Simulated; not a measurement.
# LDA, PBE, PBEsol and r²SCAN on AgF

```yaml
crystal:
  lattice:
    - [0.00000, 2.46089, 2.46089]
    - [2.46089, 0.00000, 2.46089]
    - [2.46089, 2.46089, 0.00000]
  atoms:
    - { symbol: Ag, position: [0.00000, 0.00000, 0.00000] }
    - { symbol: F, position: [0.50000, 0.50000, 0.50000] }
```

Atom numbers follow the list: Ag1, F2.

The cell is the one relaxed in the Materials Project (mp-7592), not relaxed further here; entries there can be hypothetical.

One fixed cell is solved with several functionals by all-electron LAPW, scalar-relativistically. A positive pressure means that the functional wants a larger cell.

The runs use a Γ-centred 13×13×13 k mesh, Fermi–Dirac smearing of 0.05 eV, basis error target 0.5 meV/atom, no spin polarisation.

| setting | P (GPa) | lowest level at Γ above −25 eV, from the valence-band top or, without a gap, the Fermi level (eV) |
| --- | --- | --- |
| r²SCAN | -0.07 | -23.69 |
| LDA | -6.28 | -21.96 |
| PBEsol | -1.51 | -22.22 |
| PBE | 4.13 | -22.33 |

Run times: 4 timed runs behind this (inputs of 2 atoms) took 18 to 27 s of wall time each, on one thread (processor not recorded). The program was a development build.
